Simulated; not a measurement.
Something may be wrong with this calculation of LaAs.

The input input.yaml:

```yaml
crystal:
  lattice:
    - [3.901181, 0.0, 0.0]
    - [0.0, 3.901181, 0.0]
    - [0.0, 0.0, 3.388717]
  atoms:
    - { symbol: La, position: [0.0, 0.0, 0.0] }
    - { symbol: As, position: [0.5, 0.5, 0.5] }
hamiltonian:
  xc: pbe
  pseudopotentials: { kind: paw }
kpoints:
  mp_grid: { grid: [4, 3, 6] }
scf:
  occupations: { method: fermi_dirac, width: 0.05 }
  max_iter: 100
output:
  forces: true
  stress: true
  eigenvalues: true
```

Potentials or basis: built-in PAW.

The run is started by

```bash
$ dft run input.yaml --threads 2 --pin off --max-ram 5632MiB --backend cpu --events-out ev --progress --plain --runs-dir out
```

Output:

```text
Warning: crystal.symmetry: narrowed to the stabiliser of the k-point mesh — unitary ops 16 → 8; excluded 8 operations that carry a point of the 4×3×6 mesh (shift [0, 0, 0]) off the mesh (the run samples exactly the mesh kpoints.mp_grid names, as under crystal.symmetry.detect: false, and its converged state has the mesh's symmetry, not the crystal's; ε∞, the Born charges and the force constants of a linear response (`dielectric:` by the response, `phonons.method: dfpt`) are averaged over those of the crystal's operations that the state keeps within a tolerance, where `mesh_tensors`, `unaveraged_element` or `gamma_mean_max_change_ev_ang2` stands beside them; a row that `dielectric.field_direction` solves alone is averaged likewise, with nothing beside; a Γ-centred mesh of equal divisions is mapped onto itself by every operation and keeps the whole group, as does a half-shifted one under kpoints.further_shifts: images)
Warning: RAYON_NUM_THREADS=2 ignored (pool sized by the plan → 2); use --threads N
Engine: dft, aarch64-unknown-linux-gnu
Pseudopotentials: kind: paw
Pseudopotential: La, paw, valence charge 11, recommended cutoff 420 eV (normal), La.paw
Pseudopotential: As, paw, valence charge 15, recommended cutoff 420 eV (normal), As.paw
Functional definition: PBE
  parameter kappa = 0.804
  parameter beta = 0.06672455060314922
  exchange = pbe_x(kappa = kappa, mu = beta*pi^2/3)
  correlation = pbe_c(beta = beta)
Crystal: 2 atoms, lattice volume = 51.574 Å³
Basis set: ecut = 420 eV, 1043 PW (Γ), exchange–correlation on 54×54×48 points (8 copies of the dense FFT grid, shifted against one another)
[... 27 lines left out ...]
Fermi energy:    12.380416 eV
--- Per-component energies (eV) ---
  E_band       = -220.495018
  E_kinetic    = 296.279915
  E_local      = -2018.542481  (includes V_loc(G=0)·N_el)
  E_nonlocal   = -574.192243
  E_hartree    = 1068.273037
  E_xc         = -219.357800
  E_vxc        = -227.986817  (∫ρ·V_xc dr)
  E_paw        = -7252.503421  (= ΣΔE_a)
  E_vpaw       = 167.401868  (= ΣTr[D̂ρ^β])
  E_aug_tail   = 0.000007  (compensation charges beyond the density's cutoff)
  E_ewald      = -2408.590401
  E_smearing   = -0.008522  (= −TS)
  E_closure    = -0.000000  (closes the sum)
  Σ components = -11108.641908   (vs F -11108.641908, Δ=0.00e0)
--- Forces (eV/Å), atoms counted from 1 ---
  atom   1  La    -0.00000000     0.00000000     0.00000000
  atom   2  As     0.00000000     0.00000000     0.00000000
  max |Σ_I F_I| component: 7.89e-31 eV/Å
--- Stress (GPa, compression-positive) ---
       -1.142452       0.000000       0.000000
        0.000000      -0.378812       0.000000
        0.000000       0.000000       0.852859
  P = ⅓ Tr σ = -0.2228 GPa (-2.228 kbar)
[... 6 lines left out ...]
```

Diagnose the run.

Self-consistency was reached. The input holds a flaw that was put in on purpose: a mesh that breaks the symmetry (kpoints.mp_grid.grid = 4 × 3 × 6). The program doesn't stop on it, so the numbers can't be trusted though the run ends normally.

The run behind this (2 atoms in its input) took 0.76 s of wall time on 2 threads of Arm Neoverse V2, with a peak memory of 0.32 GiB. The host was shared, and the program was a development build.
